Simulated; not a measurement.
Se: do energies and stresses tell the same story?

These are results of an electronic-structure code, DFT PBE, scalar-relativistic, plane waves, PAW, not measurements.

Cutoff 420 eV; k points 6×6×6 on the computed 3-atom cell (Γ-centred); Gaussian smearing, width 0.02 eV; no spin polarisation.

Relaxed cell: P3_121, a = 4.526 Å, b = 4.526 Å, c = 5.044 Å, α = 90.00°, β = 90.00°, γ = 120.00°, 3 atoms in the primitive cell.

Energies at zero smearing and pressures from the stress tensor, at volumes with shape and atoms relaxed:
```tsv
V (Å³/atom)	E − E(first) (meV/atom)	P (GPa)
28.032	0.00	0.439
28.927	-1.57	0.212
29.821	-2.07	0.006
30.716	-1.76	-0.125
31.611	-0.93	-0.196
```

Problem. Check P = −dE/dV between neighbouring volumes, and get the bulk modulus from the pressures alone.

Solution. With 1 eV/Å³ = 160.2 GPa:
```tsv
middle V (Å³/atom)	−ΔE/ΔV (GPa)	mean P (GPa)
28.480	0.281	0.325
29.374	0.090	0.109
30.269	-0.055	-0.059
31.163	-0.148	-0.160
```

The two differ by 0.045 GPa at most. The mean of two end pressures misses the average over a step by about ΔV² P″/12, up to 0.007 GPa here; with that taken off 0.047 GPa remains, from the finite cutoff, the mesh or the relaxation's tolerance. Around V = 29.821 Å³/atom, the two neighbours give B = −V ΔP/ΔV = 29.821 × 0.336 / 1.789 = 5.6 GPa, against B0 = 4.5 GPa from the Birch–Murnaghan fit of the energies, which describes these points poorly (B0' = 10.6).

The cell holds chains, and where no dispersion correction was added their binding is poorly described.

Wall times with 3 atoms in the input, where recorded: PBE cell relaxation, 18 s; PBE fixed-volume relaxation (4 runs), 32 to 35 s each; PBE single point, 64 s. They ran on one thread of Arm Neoverse V2. Launch command: `dft run input.yaml --threads 1 --pin off --max-ram 2560MiB --backend cpu --events-out ev --progress --plain --runs-dir out`. The times give a sense of scale, and aren't a controlled comparison. The hosts were shared, so the times are rough. The program was a development build.
